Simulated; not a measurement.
# LiFeAs: the effect of fixed moment

The system is LiFeAs.

```
As Fe Li
1.0
    -1.50992    1.50992    4.00368
     1.50992   -1.50992    4.00368
     1.50992    1.50992   -4.00368
As Fe Li
1 1 1
Direct
  0.85862 0.85862 0.00000
  0.21249 0.21249 0.00000
  0.53459 0.53459 0.00000
```

Measurements of this composition are mostly on another form, of space group No. 129.

Alike in all runs:

```yaml
Program: an electronic-structure code
Task: single point
Functional: PBE
Potentials_or_basis: built-in PAW
Cutoff: "420 eV (not typed: the program's choice for these potentials)"
k_mesh: 10 × 10 × 10
Occupations: fermi-dirac, width 0.05 eV
```

```tsv
fixed moment	spin	starting moments	energy over the lowest run (meV/atom)	pressure (GPa)	largest force (eV/Å)
0	collinear spin, program default start	-	0.0	-0.7	0.15
0.8	collinear spin, ferromagnetic start	[0.0, 0.8, 0.0] μB	38.9	1.9	0.28
1.5	collinear spin, ferromagnetic start	[0.0, 1.5, 0.0] μB	55.0	5.6	0.18
2.2	collinear spin, ferromagnetic start	[0.0, 2.2, 0.0] μB	119.9	11.3	0.25
3	collinear spin, ferromagnetic start	[0.0, 3.0, 0.0] μB	?	?	?
3.8	collinear spin, ferromagnetic start	[0.0, 3.8, 0.0] μB	586.6	27.5	0.99
4.5	collinear spin, ferromagnetic start	[0.0, 4.5, 0.0] μB	924.9	34.7	1.21
6	collinear spin, ferromagnetic start	[0.0, 6.0, 0.0] μB	1942.0	51.1	1.85
```

What does the run with fixed moment 3 give?

Energy over the lowest run 297.5 meV/atom; pressure 19.1 GPa; largest force 0.72 eV/Å.

Worked out: A parabola through the other rows of the energy over the lowest run, of slope 311 meV/atom per unit of fixed moment there, gives 320.6 meV/atom, against the run's 297.5. A parabola through the other rows of the pressure, of slope 8.96 GPa per unit of fixed moment there, gives 18.7 GPa, against the run's 19.1. A parabola through the other rows of the largest force, of slope 0.295 eV/Å per unit of fixed moment there, gives 0.60 eV/Å, against the run's 0.72.

Caveats: the total moment is fixed, so each spin has its own Fermi level; the thresholds are loose for stress; a cell with one magnetic atom can't hold antiferromagnetic order, which such compounds often take (some runs); the pressure on the cell as given is tens of GPa (some runs); forces of over 1 eV/Å show positions far from the minimum, so gaps and moduli don't describe the material at rest (some runs).

Timing: 8 timed runs behind this (PBE single point; inputs of 3 atoms) needed 6.5 to 18 s of wall time each (median 9.1 s), on 2 threads of Arm Neoverse V2. Launch command: `dft run input.yaml --threads 2 --pin off --max-ram 5632MiB --backend cpu --events-out ev --progress --plain --runs-dir out`. The hosts were shared with other jobs. The program was a development build.
